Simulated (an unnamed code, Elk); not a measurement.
**Core levels of Ga**

```
CELL_PARAMETERS angstrom
1.45000 -4.06500 0.00000
1.45000 4.06500 0.00000
0.00000 0.00000 3.17000
ATOMIC_POSITIONS crystal
Ga 0.86700 0.13300 0.25000
Ga 0.13300 0.86700 0.75000
```

Atoms are numbered in the order listed.

The structure is an experimental refinement, used without relaxation.

Method: DFT, PBE, all-electron APW+lo, Dirac cores, scalar-relativistic bands in Elk 11.2.3 with local patches.

Numerical set-up: a Γ-centred 12×12×10 k mesh, Fermi–Dirac smearing of 0.0816 eV, R·Kmax = 8 on the mean sphere radius, lmax = 10, no spin polarisation; the unnamed code's LAPW agrees with Elk's plain run of this crystal in finding no gap (where the two part, Elk's levels and gaps are left out).

Levels are Kohn–Sham eigenvalues in eV below the Fermi level. Cores are solved by the Dirac equation on point nuclei, without Breit or QED terms; the bands are scalar-relativistic. These are initial-state values: measured binding energies are usually larger (except deep s levels of the heaviest atoms), while splittings and shifts carry over better.

Ga1 (sphere radius 2.33 bohr, 29.47 e inside): 1s 10222.8, 2s 1257.59, 2p1/2 1112.74, 2p3/2 1085.08, 3s 143.83, 3p1/2 97.03, 3p3/2 93.40

Problem. What are the spin–orbit splittings of the core shells of Ga1?

Solution. 2p 27.7 eV, 3p 3.6 eV.

Shifts from these values (positive: deeper below the Fermi level) under changes of the run:

| change | Ga1 1s (eV) | Ga1 3p3/2 (eV) |
| --- | --- | --- |
| functional PBEsol | -8.86 | -0.23 |
| functional AM05 | -17.86 | -0.29 |
| volume scaled by 1.03 | -0.03 | -0.04 |
| volume scaled by 1.06 | -0.05 | -0.07 |
| volume scaled by 0.94 | +0.06 | +0.08 |
| volume scaled by 0.98 | +0.02 | +0.03 |
| volume scaled by 1.01 | -0.01 | -0.01 |
| volume scaled by 1.04 | -0.03 | -0.05 |
| volume scaled by 0.96 | +0.04 | +0.05 |
| volume scaled by 0.99 | +0.01 | +0.01 |
| volume scaled by 1.02 | -0.02 | -0.02 |

Wall time of the runs with 2 atoms in the input: unnamed code, 2 min. They ran on one thread of various Arm Neoverse processors (where recorded). Each time covers all that its run computed. Some hosts were shared, so the times are rough. The unnamed code was a development build.
